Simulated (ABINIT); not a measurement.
ZrO2:

```xyz
3
Lattice="0.0000 2.5451 2.5451 2.5451 0.0000 2.5451 2.5451 2.5451 0.0000" Properties=species:S:1:pos:R:3 pbc="T T T"
Zr    0.0000    0.0000    0.0000
O     3.8176    3.8176    3.8176
O     1.2725    1.2725    1.2725
```

Measurements of this composition are mostly on another form, of space group No. 14.

Base run:

```yaml
Program: ABINIT 10.8.3 (patched build)
Functional: PBE
Potentials_or_basis: PseudoDojo NC SR PBE v0.4.1 standard
Cutoff: 1143 eV
k_mesh: 9 × 9 × 9
Occupations: fermi-dirac, width 0.05 eV
Spin: no spin polarisation
```

Its results: band gap on the k mesh 3.42 eV, indirect (least direct gap 3.90 eV); pressure 3.3 GPa.

After a change of settings the same cell gave: band gap on the k mesh 3.30 eV, indirect (least direct gap 3.79 eV); pressure -9.6 GPa. Which change was it?
A. potentials or basis from PseudoDojo NC SR PBE v0.4.1 standard to JTH PAW PBE v2.0; cutoff from 1143 eV to 626 eV
B. functional from PBE to LDA; potentials or basis from PseudoDojo NC SR PBE v0.4.1 standard to PseudoDojo NC SR LDA v0.4 stringent; cutoff from 1143 eV to 1252 eV
C. functional from PBE to BLYP; potentials or basis from PseudoDojo NC SR PBE v0.4.1 standard to JTH PAW PBE v2.0; cutoff from 1143 eV to 626 eV
D. potentials or basis from PseudoDojo NC SR PBE v0.4.1 standard to JTH PAW PBE v2.0; cutoff from 1143 eV to 626 eV; k mesh from 9 × 9 × 9 to 12 × 12 × 12

B.

Time and hardware: 6 timed runs behind this (inputs of 3 atoms) took 36 s to 3.4 min of wall time each (median 65 s), on one thread of Arm Neoverse V2. For example: PBE single point, 36 s; BLYP band structure, 64 s; PBE band structure (2 runs), 60 s to 1.9 min each; LDA band structure, 3.4 min. Launch command: `abinit run.abi > log 2>&1`. The times give a sense of scale, and aren't a controlled comparison. The hosts were shared with other jobs.
